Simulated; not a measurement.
**VRu (Pm-3m): electronic heat capacity and spin susceptibility from the density of states**

All numbers below come from DFT PBE, scalar-relativistic, plane waves, PAW.

Settings: cutoff 420 eV, Γ-centred mesh 14×14×14 on the computed 2-atom cell, Gaussian smearing of 0.10 eV; no spin polarisation.

Relaxed cell: Pm-3m, a = 3.005 Å, b = 3.005 Å, c = 3.005 Å, α = 90.00°, β = 90.00°, γ = 90.00°, 2 atoms in the primitive cell. Whether it is the stable form of this composition wasn't checked.

The density of states at the Fermi level is 3.109 states/eV in the cell of 2 atoms (1 formula unit; both spins, tetrahedra on a 21×21×21 mesh).

Task: What Sommerfeld coefficient and Pauli susceptibility does this give?

Result: Per formula unit N(E_F) = 3.109 states/eV. γ = (π²/3) k_B² N(E_F) N_A = 2.357 mJ/(mol K²) per state/eV, so γ = 7.3 mJ/(mol K²), a mole of formula units. χ_P = μ_B² N(E_F) N_A = 3.23×10⁻⁵ emu/mol per state/eV gives 10.1×10⁻⁵ emu/mol. This is the bare band result: a measured γ of the same phase is as a rule larger by a factor 1 + λ from phonons and spin fluctuations, the spin part of χ is larger by the Stoner factor, and a measured χ also holds orbital and core terms. N(E_F) at one energy is sensitive to the mesh where the density of states has sharp peaks.

A ferromagnetic start lost its moments in a first run, so spin was left out; other magnetic orders weren't tried.

Cost: 1 run of about 0.48 core-minutes, on Arm Neoverse V2 (shared hosts).